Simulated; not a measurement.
# TiS3: the cell at several levels of theory

Cell and atoms of the published phase of TiS3 (P2_1/m) are relaxed in turn with PBE-D3(BJ), r2SCAN+rVV10 and PBE-D4.

Code: an electronic-structure code. PAW datasets, plane waves, zero pressure. The values are computed, spin-unpolarised, and not measurements.

### 1 Starting point

It is monoclinic, P2_1/m (No. 11); conventional cell a = 4.948 Å, b = 3.379 Å, c = 8.748 Å, β = 97.6°, 18.12 Å³ an atom. Ti has 8 S at 2.44–2.64 Å; S has 1 S at 2.12 Å and 2 Ti at 2.49 Å; S has 4 Ti at 2.44–2.64 Å; S has 1 S at 2.12 Å and 2 Ti at 2.52 Å.

As a file:

Space group P2_1/m (No. 11). a = 4.948 Å, b = 3.379 Å, c = 8.748 Å, α = 90.00°, β = 97.62°, γ = 90.00°
```csv
atom,site,symmetry,x,y,z
Ti,2e,m,0.2872,0.2500,0.1510
S,2e,m,0.4614,0.2500,0.6764
S,2e,m,0.7601,0.2500,0.0514
S,2e,m,0.8883,0.2500,0.6730
```

### 2 PBE-D3(BJ): cell and atoms

Input file input.yaml:

```yaml
crystal:
  lattice:
    - [4.9476, 0.0, 0.0]
    - [0.0, 3.3787, 0.0]
    - [-1.159538379, 0.0, 8.6707107643]
  atoms:
    - { symbol: Ti, position: [0.2872, 0.25, 0.151] }
    - { symbol: Ti, position: [0.7128, 0.75, 0.849] }
    - { symbol: S, position: [0.4614, 0.25, 0.6764] }
    - { symbol: S, position: [0.5386, 0.75, 0.3236] }
    - { symbol: S, position: [0.7601, 0.25, 0.0514] }
    - { symbol: S, position: [0.2399, 0.75, 0.9486] }
    - { symbol: S, position: [0.8883, 0.25, 0.673] }
    - { symbol: S, position: [0.1117, 0.75, 0.327] }
kpoints:
  mp_grid: { grid: [6, 8, 4] }
hamiltonian:
  xc: pbe
  dispersion: d3bj
scf:
  occupations: { method: fermi_dirac, width: 0.02 }
relax:
  f_tol: 0.005
  cell: {}
```

On the command line:

```bash
dft run input.yaml --threads 4 --pin off --max-ram 7372MiB --backend cpu --events-out ev --progress --plain --runs-dir out
```

The program printed:

```text
Warning: RAYON_NUM_THREADS=4 ignored (pool sized by the plan → 4); use --threads N
Engine: dft, aarch64-unknown-linux-gnu
Pseudopotentials: kind: paw
Pseudopotential: Ti, paw, valence charge 12, recommended cutoff 420 eV (normal), Ti.paw
Pseudopotential: S, paw, valence charge 6, recommended cutoff 420 eV (normal), S.paw
Functional definition: PBE
  parameter kappa = 0.804
  parameter beta = 0.06672455060314922
  exchange = pbe_x(kappa = kappa, mu = beta*pi^2/3)
  correlation = pbe_c(beta = beta)
Crystal: 8 atoms, lattice volume = 144.944 Å³
Basis set: ecut = 420 eV, 2841 PW (Γ), exchange–correlation on 72×48×120 points (8 copies of the dense FFT grid, shifted against one another)
Bands: 38, of which v1, the nominal top of the filled ones, is band 30 counted from 1 (29 counted from 0)
Symmetry: 4 space group operations
Space group: P21/m (ITA 11), of the structure as read, at distance tolerance 5.3e-5 Å
k-points: 70 of 192
Non-local potential: Ti, projectors of the file, l = 0: 3, l = 1: 2, l = 2: 3, l = 3: 1
Non-local potential: S, projectors of the file, l = 0: 2, l = 1: 2, l = 2: 2
PAW form: soft (Blöchl's): semilocal exchange-correlation on the pseudo side does not see the compensation charge
PAW one-centre angular grid: Ti, 590 points (default); XC on 64 Gauss nodes
PAW one-centre angular grid: S, 110 points (default); XC on 64 Gauss nodes
Initial density: superposition of atomic densities (neutral atoms: chi_scale 0, normalization atom), corrected by the library's trained network
Initial wavefunctions: pseudopotential atomic-orbital guess
Functional: x = pbe(κ = 0.804, μ = 0.2195149727645171), c = pbe(β = 0.06672455060314922)
SCF iter   1: F=—  HF=-10422.494067 eV  |F-HF|=—  |Δ(HF+E_count)|=         —  Δρ=5.45e-3  dr2=1.07e-1  ethr=1.77e-3  ⟨swp⟩=6.2  Hψ=11460  notcnv=0
preconditioner: auto → Resta (q_TF=auto, 2.355 Å⁻¹)  ε∞=8.0  [insulator: Δε(μ)=0.351 eV  Ē_g=7.730 eV  σ=0.020 eV  W_gap=1.00  n_scr=30 (ndim 8)  ℏωp=20.5 eV  f_vac=0.002  D(μ)=0.00/eV (n_scr^D=0)  ε∞_Penn≈8.0]
SCF iter   2: F=—  HF=-10422.486579 eV  |F-HF|=—  |Δ(HF+E_count)|=   7.49e-3  Δρ=2.81e-3  dr2=3.03e-2  ethr=1.78e-4  ⟨swp⟩=1.2  Hψ=3238  notcnv=0  defer=57
SCF iter   3: F=—  HF=-10422.485332 eV  |F-HF|=—  |Δ(HF+E_count)|=   1.25e-3  Δρ=4.83e-4  dr2=5.10e-4  ethr=5.04e-5  ⟨swp⟩=2.1  Hψ=3524  notcnv=0  defer=153
SCF iter   4: F=—  HF=-10422.485327 eV  |F-HF|=—  |Δ(HF+E_count)|=   4.73e-6  Δρ=1.22e-4  dr2=2.23e-5  ethr=8.51e-7  ⟨swp⟩=2.1  Hψ=3754  notcnv=0  defer=153
SCF iter   5: F=—  HF=-10422.485455 eV  |F-HF|=—  |Δ(HF+E_count)|=   1.28e-4  Δρ=3.86e-5  dr2=2.45e-6  ethr=3.71e-8  ⟨swp⟩=2.1  Hψ=4360  notcnv=0  defer=153
SCF iter   6: F=—  HF=-10422.485456 eV  |F-HF|=—  |Δ(HF+E_count)|=   1.35e-6  Δρ=1.01e-5  dr2=1.89e-7  ethr=4.08e-9  ⟨swp⟩=2.0  Hψ=3795  notcnv=0  defer=153
SCF iter   7: F=-10422.485457 eV  HF=-10422.485456 eV  |F-HF|=1.06e-8  |Δ(HF+E_count)|=   8.10e-8  Δρ=3.70e-6  dr2=3.14e-8  ethr=1.67e-10  ⟨swp⟩=4.0  Hψ=8532  notcnv=0
SCF 1 converged in 7 iterations: F = -10422.485457 eV  dr2 = 3.14e-8
relax step   1: F+E_penalty+E_count = -10422.48545650 eV  Δ(F+E_penalty+E_count) = +0.000e0 eV  max|allowed force component| = 1.027e0 eV/Å  Δτ_max = 0.0000 Å  P = -2.171 GPa  Ω = 144.944 Å³  (7 SCF iters, dr2 threshold 1.00e-7 eV, accepted)
Crystal: 8 atoms, lattice volume = 141.074 Å³
Basis set: ecut = 420 eV, 2773 PW (Γ), exchange–correlation on 72×48×120 points (8 copies of the dense FFT grid, shifted against one another)
Initial density: handed on by an earlier stage of this run
Initial wavefunctions: those handed on with the density
iter 1 solved again at ethr=2.16e-4 eV; its pass at ethr=3.10e-3 eV (dr2=1.30e-1 eV) is discarded
SCF iter   1: F=—  HF=-10422.558833 eV  |F-HF|=—  |Δ(HF+E_count)|=         —  Δρ=8.59e-3  dr2=1.32e-1  ethr=2.16e-4  ⟨swp⟩=1.5  Hψ=14026  notcnv=0
preconditioner: auto → Resta (q_TF=auto, 2.366 Å⁻¹)  ε∞=8.0  [insulator: Δε(μ)=0.113 eV  Ē_g=7.840 eV  σ=0.020 eV  W_gap=0.89  n_scr=30 (ndim 8)  ℏωp=20.7 eV  f_vac=0.000  D(μ)=0.08/eV (n_scr^D=0)  ε∞_Penn≈8.0]
SCF iter   2: F=—  HF=-10422.538992 eV  |F-HF|=—  |Δ(HF+E_count)|=   1.98e-2  Δρ=4.12e-3  dr2=2.53e-2  ethr=2.16e-4  ⟨swp⟩=2.9  Hψ=4247  notcnv=0
SCF iter   3: F=—  HF=-10422.535078 eV  |F-HF|=—  |Δ(HF+E_count)|=   3.91e-3  Δρ=7.27e-4  dr2=7.09e-4  ethr=4.22e-5  ⟨swp⟩=2.3  Hψ=4427  notcnv=0
SCF iter   4: F=—  HF=-10422.535508 eV  |F-HF|=—  |Δ(HF+E_count)|=   4.30e-4  Δρ=1.60e-4  dr2=5.11e-5  ethr=1.18e-6  ⟨swp⟩=2.5  Hψ=4268  notcnv=0
SCF iter   5: F=—  HF=-10422.535527 eV  |F-HF|=—  |Δ(HF+E_count)|=   1.97e-5  Δρ=4.29e-5  dr2=3.99e-6  ethr=8.52e-8  ⟨swp⟩=2.0  Hψ=3771  notcnv=0
SCF iter   6: F=-10422.535531 eV  HF=-10422.535531 eV  |F-HF|=6.61e-8  |Δ(HF+E_count)|=   3.04e-6  Δρ=9.97e-6  dr2=1.64e-7  ethr=1.33e-9  ⟨swp⟩=4.4  Hψ=8818  notcnv=0
SCF 2 converged in 6 iterations: F = -10422.535531 eV  dr2 = 1.64e-7
relax step   2: F+E_penalty+E_count = -10422.53553057 eV  Δ(F+E_penalty+E_count) = -5.007e-2 eV  max|allowed force component| = 3.105e-1 eV/Å  Δτ_max = 0.0857 Å  P = -0.701 GPa  Ω = 141.074 Å³  energy of the carried Pulay correction = +2.234e-4 eV  (6 SCF iters, dr2 threshold 8.00e-7 eV, accepted)
Crystal: 8 atoms, lattice volume = 142.945 Å³
Basis set: ecut = 420 eV, 2799 PW (Γ), exchange–correlation on 72×48×120 points (8 copies of the dense FFT grid, shifted against one another)
iter 1 solved again at ethr=6.03e-5 eV; its pass at ethr=3.10e-3 eV (dr2=3.62e-2 eV) is discarded
SCF iter   1: F=—  HF=-10422.573808 eV  |F-HF|=—  |Δ(HF+E_count)|=         —  Δρ=5.75e-3  dr2=3.57e-2  ethr=6.03e-5  ⟨swp⟩=1.7  Hψ=13901  notcnv=0
preconditioner: auto → Resta (q_TF=auto, 2.361 Å⁻¹)  ε∞=7.8  [insulator: Δε(μ)=0.236 eV  Ē_g=7.925 eV  σ=0.020 eV  W_gap=0.99  n_scr=34 (ndim 8)  ℏωp=20.6 eV  f_vac=0.004  D(μ)=0.01/eV (n_scr^D=0)  ε∞_Penn≈7.8]
SCF iter   2: F=—  HF=-10422.567479 eV  |F-HF|=—  |Δ(HF+E_count)|=   6.33e-3  Δρ=3.03e-3  dr2=9.52e-3  ethr=5.95e-5  ⟨swp⟩=2.6  Hψ=4104  notcnv=0
SCF iter   3: F=—  HF=-10422.565872 eV  |F-HF|=—  |Δ(HF+E_count)|=   1.61e-3  Δρ=4.00e-4  dr2=2.70e-4  ethr=1.59e-5  ⟨swp⟩=2.1  Hψ=4431  notcnv=0
SCF iter   4: F=—  HF=-10422.566051 eV  |F-HF|=—  |Δ(HF+E_count)|=   1.79e-4  Δρ=1.08e-4  dr2=2.58e-5  ethr=4.49e-7  ⟨swp⟩=2.4  Hψ=4089  notcnv=0
SCF iter   5: F=—  HF=-10422.566062 eV  |F-HF|=—  |Δ(HF+E_count)|=   1.04e-5  Δρ=3.37e-5  dr2=2.30e-6  ethr=4.30e-8  ⟨swp⟩=2.0  Hψ=3821  notcnv=0
SCF iter   6: F=-10422.566063 eV  HF=-10422.566063 eV  |F-HF|=6.71e-8  |Δ(HF+E_count)|=   1.16e-6  Δρ=7.62e-6  dr2=1.24e-7  ethr=1.33e-9  ⟨swp⟩=4.0  Hψ=8667  notcnv=0
SCF 3 converged in 6 iterations: F = -10422.566063 eV  dr2 = 1.24e-7
relax step   3: F+E_penalty+E_count = -10422.56606299 eV  Δ(F+E_penalty+E_count) = -3.053e-2 eV  max|allowed force component| = 8.841e-2 eV/Å  Δτ_max = 0.0792 Å  P = +0.288 GPa  Ω = 142.945 Å³  energy of the carried Pulay correction = +1.146e-4 eV  (6 SCF iters, dr2 threshold 8.00e-7 eV, accepted)
Crystal: 8 atoms, lattice volume = 142.670 Å³
Basis set: ecut = 420 eV, 2809 PW (Γ), exchange–correlation on 72×48×120 points (8 copies of the dense FFT grid, shifted against one another)
iter 1 solved again at ethr=1.68e-5 eV; its pass at ethr=3.10e-3 eV (dr2=1.01e-2 eV) is discarded
SCF iter   1: F=—  HF=-10422.574740 eV  |F-HF|=—  |Δ(HF+E_count)|=         —  Δρ=2.17e-3  dr2=9.64e-3  ethr=1.68e-5  ⟨swp⟩=2.5  Hψ=13976  notcnv=0
preconditioner: auto → Resta (q_TF=auto, 2.362 Å⁻¹)  ε∞=7.8  [insulator: Δε(μ)=0.238 eV  Ē_g=7.912 eV  σ=0.020 eV  W_gap=0.99  n_scr=30 (ndim 8)  ℏωp=20.6 eV  f_vac=0.003  D(μ)=0.01/eV (n_scr^D=0)  ε∞_Penn≈7.8]
SCF iter   2: F=—  HF=-10422.573292 eV  |F-HF|=—  |Δ(HF+E_count)|=   1.45e-3  Δρ=1.13e-3  dr2=2.38e-3  ethr=1.61e-5  ⟨swp⟩=1.5  Hψ=3000  notcnv=0
SCF iter   3: F=—  HF=-10422.572867 eV  |F-HF|=—  |Δ(HF+E_count)|=   4.25e-4  Δρ=1.92e-4  dr2=8.87e-5  ethr=3.97e-6  ⟨swp⟩=2.2  Hψ=3613  notcnv=0
SCF iter   4: F=—  HF=-10422.573026 eV  |F-HF|=—  |Δ(HF+E_count)|=   1.60e-4  Δρ=5.15e-5  dr2=3.94e-6  ethr=1.48e-7  ⟨swp⟩=2.0  Hψ=3699  notcnv=0
iter 5 did not close the SCF: its close was put off for the readings that it lacked (scf_convergence_deferred on its scf_iter line)
SCF iter   5: F=-10422.573028 eV  HF=-10422.573028 eV  |F-HF|=9.32e-9  |Δ(HF+E_count)|=   1.61e-6  Δρ=1.44e-5  dr2=3.23e-7  ethr=6.57e-9  ⟨swp⟩=2.1  Hψ=4192  notcnv=0
SCF iter   6: F=-10422.573028 eV  HF=-10422.573028 eV  |F-HF|=8.58e-9  |Δ(HF+E_count)|=   1.42e-7  Δρ=3.29e-6  dr2=1.85e-8  ethr=5.39e-10  ⟨swp⟩=2.0  Hψ=9503  notcnv=0
SCF 4 converged in 6 iterations: F = -10422.573028 eV  dr2 = 1.85e-8
relax step   4: F+E_penalty+E_count = -10422.57302824 eV  Δ(F+E_penalty+E_count) = -6.965e-3 eV  max|allowed force component| = 8.020e-2 eV/Å  Δτ_max = 0.0324 Å  P = -0.198 GPa  Ω = 142.670 Å³  energy of the carried Pulay correction = +1.305e-4 eV  (6 SCF iters, dr2 threshold 6.76e-7 eV, accepted)
Crystal: 8 atoms, lattice volume = 142.554 Å³
Basis set: ecut = 420 eV, 2805 PW (Γ), exchange–correlation on 72×48×120 points (8 copies of the dense FFT grid, shifted against one another)
iter 1 solved again at ethr=4.55e-7 eV; its pass at ethr=3.10e-3 eV (dr2=2.73e-4 eV) is discarded
SCF iter   1: F=—  HF=-10422.573660 eV  |F-HF|=—  |Δ(HF+E_count)|=         —  Δρ=4.09e-4  dr2=2.81e-4  ethr=4.55e-7  ⟨swp⟩=2.4  Hψ=12246  notcnv=0
preconditioner: auto → Resta (q_TF=auto, 2.362 Å⁻¹)  ε∞=7.8  [insulator: Δε(μ)=0.244 eV  Ē_g=7.910 eV  σ=0.020 eV  W_gap=0.99  n_scr=30 (ndim 8)  ℏωp=20.6 eV  f_vac=0.003  D(μ)=0.01/eV (n_scr^D=0)  ε∞_Penn≈7.8]
SCF iter   2: F=—  HF=-10422.573808 eV  |F-HF|=—  |Δ(HF+E_count)|=   1.48e-4  Δρ=2.13e-4  dr2=7.07e-5  ethr=4.55e-7  ⟨swp⟩=1.0  Hψ=2660  notcnv=0
SCF iter   3: F=—  HF=-10422.573797 eV  |F-HF|=—  |Δ(HF+E_count)|=   1.14e-5  Δρ=3.00e-5  dr2=1.89e-6  ethr=1.18e-7  ⟨swp⟩=2.6  Hψ=3966  notcnv=0
iter 4 did not close the SCF: its close was put off for the readings that it lacked (scf_convergence_deferred on its scf_iter line)
SCF iter   4: F=-10422.573797 eV  HF=-10422.573797 eV  |F-HF|=1.66e-8  |Δ(HF+E_count)|=   1.36e-7  Δρ=8.27e-6  dr2=9.56e-8  ethr=3.15e-9  ⟨swp⟩=2.4  Hψ=4087  notcnv=0
iter 5 did not close the SCF: its close was put off for the readings that it lacked (scf_convergence_deferred on its scf_iter line)
SCF iter   5: F=-10422.573797 eV  HF=-10422.573797 eV  |F-HF|=1.26e-10  |Δ(HF+E_count)|=   1.55e-8  Δρ=1.59e-6  dr2=5.75e-9  ethr=1.59e-10  ⟨swp⟩=2.5  Hψ=4255  notcnv=0
SCF iter   6: F=-10422.573797 eV  HF=-10422.573797 eV  |F-HF|=1.35e-10  |Δ(HF+E_count)|=   2.13e-9  Δρ=4.24e-7  dr2=3.18e-10  ethr=9.58e-12  ⟨swp⟩=1.4  Hψ=6806  notcnv=0
SCF 5 converged in 6 iterations: F = -10422.573797 eV  dr2 = 3.18e-10
relax step   5: F+E_penalty+E_count = -10422.57379664 eV  Δ(F+E_penalty+E_count) = -7.684e-4 eV  max|allowed force component| = 5.447e-3 eV/Å  Δτ_max = 0.0061 Å  P = -0.040 GPa  Ω = 142.554 Å³  energy of the carried Pulay correction = +1.372e-4 eV  (6 SCF iters, dr2 threshold 4.02e-7 eV, accepted)
Crystal: 8 atoms, lattice volume = 142.526 Å³
iter 1 solved again at ethr=5.50e-8 eV; its pass at ethr=3.10e-3 eV (dr2=3.30e-5 eV) is discarded
SCF iter   1: F=—  HF=-10422.573650 eV  |F-HF|=—  |Δ(HF+E_count)|=         —  Δρ=9.15e-5  dr2=3.13e-5  ethr=5.50e-8  ⟨swp⟩=2.0  Hψ=13076  notcnv=0
preconditioner: auto → Resta (q_TF=auto, 2.362 Å⁻¹)  ε∞=7.8  [insulator: Δε(μ)=0.241 eV  Ē_g=7.913 eV  σ=0.020 eV  W_gap=0.99  n_scr=30 (ndim 8)  ℏωp=20.6 eV  f_vac=0.003  D(μ)=0.01/eV (n_scr^D=0)  ε∞_Penn≈7.8]
SCF iter   2: F=—  HF=-10422.573836 eV  |F-HF|=—  |Δ(HF+E_count)|=   1.86e-4  Δρ=4.07e-5  dr2=6.11e-6  ethr=5.22e-8  ⟨swp⟩=1.0  Hψ=2660  notcnv=0
SCF iter   3: F=—  HF=-10422.573827 eV  |F-HF|=—  |Δ(HF+E_count)|=   9.07e-6  Δρ=8.02e-6  dr2=2.09e-7  ethr=1.02e-8  ⟨swp⟩=1.5  Hψ=2764  notcnv=0
iter 4 did not close the SCF: its close was put off for the readings that it lacked (scf_convergence_deferred on its scf_iter line)
SCF iter   4: F=-10422.573827 eV  HF=-10422.573827 eV  |F-HF|=5.02e-10  |Δ(HF+E_count)|=   2.96e-8  Δρ=2.09e-6  dr2=6.13e-9  ethr=3.49e-10  ⟨swp⟩=2.0  Hψ=3636  notcnv=0
iter 5 did not close the SCF: its close was put off for the readings that it lacked (scf_convergence_deferred on its scf_iter line)
SCF iter   5: F=-10422.573827 eV  HF=-10422.573827 eV  |F-HF|=2.84e-10  |Δ(HF+E_count)|=   1.14e-9  Δρ=5.29e-7  dr2=4.18e-10  ethr=1.02e-11  ⟨swp⟩=2.1  Hψ=3947  notcnv=0
SCF iter   6: F=-10422.573827 eV  HF=-10422.573827 eV  |F-HF|=9.09e-12  |Δ(HF+E_count)|=  3.67e-10  Δρ=1.22e-7  dr2=4.34e-11  ethr=1.00e-12  ⟨swp⟩=1.8  Hψ=7441  notcnv=0
SCF 6 converged in 6 iterations: F = -10422.573827 eV  dr2 = 4.34e-11
relax step   6: F+E_penalty+E_count = -10422.57382674 eV  Δ(F+E_penalty+E_count) = -3.010e-5 eV  max|allowed force component| = 3.872e-3 eV/Å  Δτ_max = 0.0005 Å  P = -0.017 GPa  Ω = 142.526 Å³  energy of the carried Pulay correction = +1.389e-4 eV  (6 SCF iters, dr2 threshold 2.32e-8 eV, accepted)
Initial wavefunctions: pseudopotential atomic-orbital guess (no wavefunctions were taken with the density)
iter 1 solved again at ethr=1.37e-7 eV; its pass at ethr=3.10e-3 eV (dr2=8.20e-5 eV) is discarded
SCF iter   1: F=—  HF=-10422.573513 eV  |F-HF|=—  |Δ(HF+E_count)|=         —  Δρ=1.03e-5  dr2=2.27e-8  ethr=1.37e-7  ⟨swp⟩=3.0  Hψ=18544  notcnv=0
eigensolver tolerance schedule: the retry pair's looser diagonalisation over-reported the residual by 3608.82 of it (diagonalisation noise at 0.19 of the residual, at the tolerance the schedule requests for it); recorded, not acted on — ethr = c·dr2/N_el stays at c = 1.0e-1
preconditioner: auto → Resta (q_TF=auto, 2.362 Å⁻¹)  ε∞=7.8  [insulator: Δε(μ)=0.242 eV  Ē_g=7.914 eV  σ=0.020 eV  W_gap=0.99  n_scr=30 (ndim 8)  ℏωp=20.6 eV  f_vac=0.003  D(μ)=0.01/eV (n_scr^D=0)  ε∞_Penn≈7.8]
SCF iter   2: F=—  HF=-10422.573692 eV  |F-HF|=—  |Δ(HF+E_count)|=   1.79e-4  Δρ=5.39e-6  dr2=5.93e-9  ethr=3.79e-11  ⟨swp⟩=3.2  Hψ=5718  notcnv=0
SCF iter   3: F=—  HF=-10422.573692 eV  |F-HF|=—  |Δ(HF+E_count)|=   1.13e-8  Δρ=1.65e-6  dr2=4.82e-10  ethr=9.88e-12  ⟨swp⟩=3.0  Hψ=5114  notcnv=0
iter 4 did not close the SCF: its close was put off for the readings that it lacked (scf_convergence_deferred on its scf_iter line)
SCF iter   4: F=-10422.573692 eV  HF=-10422.573692 eV  |F-HF|=3.64e-12  |Δ(HF+E_count)|=   1.38e-9  Δρ=1.70e-7  dr2=2.15e-11  ethr=1.00e-12  ⟨swp⟩=2.5  Hψ=4568  notcnv=0
iter 5 did not close the SCF: its close was put off for the readings that it lacked (scf_convergence_deferred on its scf_iter line)
SCF iter   5: F=-10422.573692 eV  HF=-10422.573692 eV  |F-HF|=3.64e-12  |Δ(HF+E_count)|=  9.09e-12  Δρ=3.66e-8  dr2=2.12e-12  ethr=1.00e-12  ⟨swp⟩=1.0  Hψ=2660  notcnv=0
iter 6 did not close the SCF: its close was put off for the readings that it lacked (scf_convergence_deferred on its scf_iter line)
SCF iter   6: F=-10422.573692 eV  HF=-10422.573692 eV  |F-HF|=0.00e0  |Δ(HF+E_count)|=  5.46e-12  Δρ=6.58e-9  dr2=1.22e-13  ethr=1.00e-12  ⟨swp⟩=1.0  Hψ=2660  notcnv=0
iter 7 did not close the SCF: its close was put off for the readings that it lacked (scf_convergence_deferred on its scf_iter line)
SCF iter   7: F=-10422.573692 eV  HF=-10422.573692 eV  |F-HF|=3.64e-12  |Δ(HF+E_count)|=  3.64e-12  Δρ=2.95e-9  dr2=1.90e-14  ethr=1.00e-12  ⟨swp⟩=1.0  Hψ=2660  notcnv=0
SCF iter   8: F=-10422.573692 eV  HF=-10422.573692 eV  |F-HF|=1.82e-12  |Δ(HF+E_count)|=  3.64e-12  Δρ=1.07e-9  dr2=1.81e-15  ethr=1.00e-12  ⟨swp⟩=1.0  Hψ=5600  notcnv=0
SCF 7 converged in 8 iterations: F = -10422.573692 eV  dr2 = 1.81e-15
relax step   7: F+E_penalty+E_count = -10422.57369209 eV  Δ(F+E_penalty+E_count) = +1.347e-4 eV  max|allowed force component| = 3.860e-3 eV/Å  Δτ_max = 0.0000 Å  P = -0.016 GPa  Ω = 142.526 Å³  stress off target by 2.50e-2 GPa  SCF on the basis re-selected at this cell (its energy is not comparable with the rows above)  (8 SCF iters)
basis re-selected at this cell: Δ(F+E_penalty+E_count) = +1.347e-4 eV, ΔP = +0.001 GPa vs the last step (what re-selecting the basis moved, of the pressure what is left beyond the Pulay correction that the steps carried, after the strain that the cell walked since its last selection, with what the two solves' SCF thresholds leave and, on support functions, any second-order correction that the steps lacked; it is no measure of the basis error at this ecutwfc). This SCF's stress stands 2.50e-2 GPa from its target on what of the cell is left free (relax.cell.stress_tol is 5.00e-2 GPa) and its largest allowed force component is 3.86e-3 eV/Å (relax.f_tol is 5.00e-3 eV/Å): within both
SCF converged after 8 iterations
Free energy (F): -10422.573692 eV
Harris-Foulkes:  -10422.573692 eV  (|F-HF|=1.82e-12)
Internal energy: -10422.573676 eV  (E = F + TS)
E sigma→0 (E₀):  -10422.573684 eV
Entropy (-TS):   -0.000016 eV (-0.002 meV/atom)
Fermi energy:    8.588338 eV
--- Per-component energies (eV) ---
  E_band       = -376.195550
  E_kinetic    = 1191.099069
  E_local      = -3509.269037  (includes V_loc(G=0)·N_el)
  E_nonlocal   = 185.246748
  E_hartree    = 1449.636763
  E_xc         = -781.438667
  E_vxc        = -773.796204  (∫ρ·V_xc dr)
  E_paw        = -5695.265978  (= ΣΔE_a)
  E_vpaw       = -368.749912  (= ΣTr[D̂ρ^β])
  E_aug_tail   = 0.000260  (compensation charges beyond the density's cutoff)
  E_ewald      = -3259.408173
  E_disp       = -3.174661  (pairwise vdW)
  E_smearing   = -0.000016  (= −TS)
  E_closure    = 0.000000  (closes the sum)
  Σ components = -10422.573692   (vs F -10422.573692, Δ=0.00e0)
--- Forces (eV/Å), atoms counted from 1 ---
  atom   1  Ti     0.00130353     0.00000000    -0.00320197
  atom   2  Ti    -0.00130353     0.00000000     0.00320197
  atom   3  S      0.00230043     0.00000000     0.00023166
  atom   4  S     -0.00230043     0.00000000    -0.00023166
  atom   5  S     -0.00209061     0.00000000    -0.00385986
  atom   6  S      0.00209061     0.00000000     0.00385986
  atom   7  S     -0.00271477     0.00000000     0.00136462
  atom   8  S      0.00271477     0.00000000    -0.00136462
  max |Σ_I F_I| component: 4.34e-19 eV/Å
--- Stress (GPa, compression-positive) ---
       -0.007975       0.000000       0.008571
        0.000000      -0.019913       0.000000
        0.008571       0.000000      -0.020658
  P = ⅓ Tr σ = -0.0162 GPa (-0.162 kbar)
--- Relaxed structure (6 steps of the walk, 6 accepted, 1 SCFs on fresh bases) ---
  F+E_penalty+E_count = -10422.57369209 eV   max|allowed force component| = 3.860e-3 eV/Å   (the final SCF, on the basis selected at the relaxed cell)
  cell:  # Å, volume = 142.5256 Å³
    - [4.904322518710168, -1.8198081326211685e-18, 0.016391374455917016]
    - [-1.2427410739928735e-18, 3.3746663669311756, 3.0015431391223225e-18]
    - [-1.1206696815631403, 8.129315528562214e-18, 8.607839855908983]
  atoms:
    - { symbol: Ti, position: [0.28420809705959343, 0.25, 0.155082242116452] }
    - { symbol: Ti, position: [0.7157919029404067, 0.75, 0.844917757883548] }
    - { symbol: S, position: [0.4646547903072152, 0.25, 0.6749713253216724] }
    - { symbol: S, position: [0.5353452096927849, 0.75, 0.32502867467832774] }
    - { symbol: S, position: [0.7621197176197293, 0.25, 0.051637956296733296] }
    - { symbol: S, position: [0.23788028238027065, 0.75, 0.9483620437032668] }
    - { symbol: S, position: [0.8817095939711607, 0.25, 0.6689391576949998] }
    - { symbol: S, position: [0.11829040602883933, 0.75, 0.3310608423050002] }
```

Run time: 68 s. Hardware: 4 threads of Arm Neoverse N1, shared host; peak memory 0.66 GiB.

Ionic steps:

```csv
step,energy change (meV/atom),largest force (eV/Å),pressure (GPa),volume (Å³/atom)
1,0.0,1.0271,-2.17,18.118
2,-6.3,0.3105,-0.70,17.634
3,-10.1,0.0884,0.29,17.868
4,-10.9,0.0802,-0.20,17.834
5,-11.0,0.0054,-0.04,17.819
6,-11.0,0.0039,-0.02,17.816
7,-11.0,0.0039,-0.02,17.816
```

The table lists every geometry solved, with passes on a fresh basis, whose energies don't compare exactly with the rows above.

|  | before | after | change |
| --- | --- | --- | --- |
| a (Å) | 4.948 | 4.904 | -0.87 % |
| b (Å) | 3.379 | 3.375 | -0.12 % |
| c (Å) | 8.748 | 8.680 | -0.77 % |
| β (°) | 97.617 | 97.226 | -0.40 % |
| volume (Å³/atom) | 18.118 | 17.816 | -1.67 % |
| shortest distance (Å) | 2.116 | 2.053 | -3.01 % |
| space group | P2_1/m | P2_1/m | same |

(Part 1 of 3 ends here.)
